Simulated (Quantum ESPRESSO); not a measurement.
The system is TaC.

```xyz
2
Lattice="0.0000 2.2230 2.2230 2.2230 0.0000 2.2230 2.2230 2.2230 0.0000" Properties=species:S:1:pos:R:3 pbc="T T T"
Ta    0.0000    0.0000    0.0000
C     2.2230    2.2230    2.2230
```

Below is the output of Quantum ESPRESSO 7.5 for this cell. Logs are shortened: lines on timing, memory, paths and dates and some standing lists are left out, and cuts for length are marked.

```text
This program is part of the open-source Quantum ESPRESSO suite
     for quantum simulation of materials; please cite
[... 6 lines left out ...]
     using ibrav=0 with symmetry is DISCOURAGED, use correct ibrav instead

     K-points division:     npool     =       2
     Subspace diagonalization in iterative solution of the eigenvalue problem:
     a serial algorithm will be used

     G-vector sticks info
     --------------------
     sticks:   dense  smooth     PW     G-vecs:    dense   smooth      PW
     Sum         745     745    223                13107    13107    2229

     Using Slab Decomposition

     bravais-lattice index     =            0
     lattice parameter (alat)  =       5.9409  a.u.
     unit-cell volume          =     148.2672 (a.u.)^3
     number of atoms/cell      =            2
     number of atomic types    =            2
     number of electrons       =        31.00
     number of Kohn-Sham states=           23
     kinetic-energy cutoff     =      75.0000  Ry
     charge density cutoff     =     300.0000  Ry
     scf convergence threshold =      4.0E-10
     mixing beta               =       0.5000
     number of iterations used =            8  plain     mixing
     Exchange-correlation= PBE
                           (   1   4   3   4   0   0   0)

     celldm(1)=   5.940915  celldm(2)=   0.000000  celldm(3)=   0.000000
     celldm(4)=   0.000000  celldm(5)=   0.000000  celldm(6)=   0.000000

     crystal axes: (cart. coord. in units of alat)
               a(1) = (   0.000000   0.707107   0.707107 )
               a(2) = (   0.707107   0.000000   0.707107 )
               a(3) = (   0.707107   0.707107   0.000000 )

     reciprocal axes: (cart. coord. in units 2 pi/alat)
               b(1) = ( -0.707107  0.707107  0.707107 )
               b(2) = (  0.707107 -0.707107  0.707107 )
               b(3) = (  0.707107  0.707107 -0.707107 )

     PseudoPot. # 1 for Ta read from file:
     Ta_ONCV_PBE-1.2.upf
     Pseudo is Norm-conserving, Zval = 27.0
[... 55 lines left out ...]

     starting charge      30.9037, renormalised to      31.0000
     Starting wfcs are random

     Self-consistent Calculation

     iteration #  1     ecut=    75.00 Ry     beta= 0.50
     Davidson diagonalization with overlap
     ethr =  1.00E-02,  avg # of iterations =  9.4

     total energy              =    -507.87584100 Ry
     estimated scf accuracy    <       0.70494841 Ry
[... 57 lines left out ...]
     iteration # 10     ecut=    75.00 Ry     beta= 0.50
     Davidson diagonalization with overlap
     ethr =  1.88E-12,  avg # of iterations =  2.2

     End of self-consistent calculation

          k = 0.0000 0.0000 0.0000 (  1639 PWs)   bands (ev):

   -39.5299  -5.7798  -5.7798  -5.7798   8.7180   8.7529   8.7529   8.7529
     8.7897   8.7897   8.7897  14.4101  27.9270  27.9270  27.9270  28.7259
    28.7259  28.7259  29.9659  29.9659  35.8654  39.1056  53.2377

          k = 0.1179 0.1179-0.1179 (  1627 PWs)   bands (ev):
[... 37 lines left out ...]
   -39.4823  -6.3758  -5.9946  -5.8571   8.7388   8.7508   8.7562   8.7610
     8.7794   8.7814   8.7889  17.8849  21.7228  24.0780  24.3059  30.7556
    31.4925  32.4506  35.4782  37.4397  39.1969  42.5589  42.9021

          k = 0.0000-0.2357 0.2357 (  1624 PWs)   bands (ev):

   -39.5022  -6.1438  -5.9174  -5.8057   8.7321   8.7503   8.7656   8.7670
     8.7723   8.7769   8.7867  16.2416  23.7328  24.8054  25.1719  29.0893
    31.0843  31.1259  32.7899  36.7325  38.2320  42.5963  44.0363

          k = 0.4714 0.0000-0.0000 (  1640 PWs)   bands (ev):
[... 13 lines left out ...]
   -39.4704  -6.2650  -6.2427  -5.9339   8.7495   8.7495   8.7582   8.7651
     8.7702   8.7796   8.7878  17.7196  22.5052  24.2442  24.7475  29.8580
    31.8082  33.0428  35.1467  37.3283  40.4750  41.4964  42.2565

          k =-0.7071 0.0000 0.0000 (  1660 PWs)   bands (ev):

   -39.4664  -6.4276  -6.0345  -6.0345   8.7521   8.7525   8.7603   8.7603
     8.7802   8.7802   8.7807  16.5003  24.6129  24.6909  27.4579  27.4579
    31.9436  33.3998  33.3998  36.2649  37.4764  41.1824  47.3290

          k =-0.2357-0.4714 0.7071 (  1632 PWs)   bands (ev):
[... 7 lines left out ...]
   -39.4704  -6.3332  -6.1415  -5.9670   8.7487   8.7522   8.7557   8.7648
     8.7704   8.7823   8.7857  17.7241  22.5616  24.2162  24.6140  30.7756
    30.8060  33.1681  35.9168  36.2950  40.3476  41.9205  43.0962

          k =-0.7071 0.2357 0.0000 (  1626 PWs)   bands (ev):

   -39.4664  -6.3312  -6.1347  -6.0423   8.7525   8.7546   8.7588   8.7593
     8.7766   8.7801   8.7805  17.1433  24.2863  24.3585  24.6680  29.2998
    32.2852  33.4092  33.9119  35.9616  40.1514  41.6051  44.2879

     the Fermi energy is    29.1870 ev

!    total energy              =    -508.15292887 Ry
     estimated scf accuracy    <          5.5E-11 Ry
     smearing contrib. (-TS)   =      -0.00084066 Ry
     internal energy E=F+TS    =    -508.15208821 Ry

     The total energy is F=E-TS. E is the sum of the following terms:
     one-electron contribution =    -132.24833488 Ry
     hartree contribution      =     102.85822014 Ry
     xc contribution           =     -44.19577427 Ry
     ewald contribution        =    -434.56619919 Ry

     convergence has been achieved in  10 iterations

     Forces acting on atoms (cartesian axes, Ry/au):

     atom    1 type  1   force =     0.00000000   -0.00000000   -0.00000000
     atom    2 type  2   force =     0.00000000    0.00000000    0.00000000

     Total force =     0.000000     Total SCF correction =     0.000000

     Computing stress (Cartesian axis) and pressure

          total   stress  (Ry/bohr**3)                   (kbar)     P=       62.30
   0.00042349  -0.00000000  -0.00000000           62.30       -0.00       -0.00
  -0.00000000   0.00042349  -0.00000000           -0.00       62.30       -0.00
  -0.00000000  -0.00000000   0.00042349           -0.00       -0.00       62.30

=------------------------------------------------------------------------------=
   JOB DONE.
=------------------------------------------------------------------------------=
```

**Question.** What input gives this log?

**Answer.** Single point with PBE, no spin polarisation. The files as run (others can give the same):

pw.in
```
&CONTROL
  calculation = 'scf'
  prefix = 'pwscf'
  outdir = './tmp'
  pseudo_dir = './pseudo'
  tprnfor = .true.
  tstress = .true.
  disk_io = 'nowf'
/
&SYSTEM
  ibrav = 0
  nat = 2
  ntyp = 2
  ecutwfc = 75
  nbnd = 23
  occupations = 'smearing'
  smearing = 'fd'
  degauss = 0.00367493
/
&ELECTRONS
  conv_thr = 4d-10
  electron_maxstep = 120
  mixing_beta = 0.5
/
ATOMIC_SPECIES
Ta   180.9479 Ta_ONCV_PBE-1.2.upf
C     12.0110 C_ONCV_PBE-1.2.upf
CELL_PARAMETERS angstrom
   0.0000000000    2.2230000000    2.2230000000
   2.2230000000    0.0000000000    2.2230000000
   2.2230000000    2.2230000000    0.0000000000
ATOMIC_POSITIONS crystal
Ta     0.0000000000    0.0000000000    0.0000000000
C      0.5000000000    0.5000000000    0.5000000000
K_POINTS automatic
6 6 6 0 0 0
```

Potentials or basis: SG15 PBE 1.2.
Launch:
```bash
$ OMP_NUM_THREADS=1 mpirun -n 2 pw.x -nk 2 -in pw.in > pw.out
```

Caveat: the k mesh is coarse (spacing up to 0.41 Å⁻¹), so the values aren't converged; the cutoff is too short for stress, so the log's stress isn't used.

The PBE single point behind this (2 atoms in its input) took 7.5 s (wall time) on 2 MPI ranks of Arm Neoverse V1. The host was shared, so the time is rough.
